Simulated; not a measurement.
MoS2:

```
CELL_PARAMETERS angstrom
3.22746 0.00000 0.00000
-1.61373 2.79507 0.00000
0.00000 0.00000 6.31247
ATOMIC_POSITIONS crystal
Mo 0.00000 0.00000 0.50000
S 0.66667 0.33333 0.74468
S 0.33333 0.66667 0.25532
```

Measurements of this composition are mostly on another form, of space group No. 194.

| Item | Value |
| --- | --- |
| Program | unnamed code |
| Task | relaxation of cell and atoms |
| Functional | RPBE |
| Potentials or basis | built-in PAW |
| Cutoff | 420 eV (not typed: the program's choice for these potentials) |
| k mesh | 9 × 9 × 4 |
| Occupations | fermi-dirac, width 0.05 eV |
| Spin | no spin polarisation |

At the start: volume 18.98 Å³/atom.

Problem. How do energy, volume and symmetry change on relaxing?

Solution. It ends after 13 steps and the volume is 24.07 Å³/atom (+26.8 %); space group P-3m1 (No. 164, to 0.05 Å).

Step by step:
```csv
step,energy change (eV),largest force (eV/Å),volume (Å³)
1,0.0000,0.3601,56.94
2,-0.0440,0.0064,60.58
3,-0.0652,0.0531,62.59
4,-0.0749,0.1002,65.44
5,-0.0764,0.0143,66.56
6,-0.0764,0.0001,66.45
7,-0.0828,0.0021,66.45
8,-0.0860,0.0012,68.12
9,-0.0876,0.0053,69.56
10,-0.0882,0.0030,70.40
11,-0.0884,0.0240,72.16
12,-0.0884,0.0007,72.21
13,-0.0894,0.0008,72.21
```

Final structure:
```
Mo S
1.0
     3.22478    0.00000    0.00000
    -1.61239    2.79274    0.00000
     0.00000    0.00000    8.01817
Mo S
1 2
Direct
  0.00000 0.00000 0.50000
  0.66667 0.33333 0.69700
  0.33333 0.66667 0.30300
```

Caveat: the volume moved by over 15 %; the plane-wave basis is chosen anew once the cell has moved, so the energies of steps on either side of that aren't comparable; this functional lacks dispersion, which binds the layers, so the pressure and a relaxed spacing across them are unreliable, and here the layers came unbound; the PAW data sets come from PBE, with cores solved anew for the run's functional, which leaves a small shift of forces and pressure.

Run time: the RPBE cell relaxation behind this (3 atoms in its input) needed 46 s of wall time on 2 threads of Intel Xeon at 2.5 GHz (Skylake/Cascade Lake), with a peak memory of 0.4 GiB. Launch command: `dft run input.yaml --threads 2 --pin off --max-ram 5632MiB --backend cpu --events-out ev --progress --plain --runs-dir out`. The host was shared with other jobs. The program was a development build.
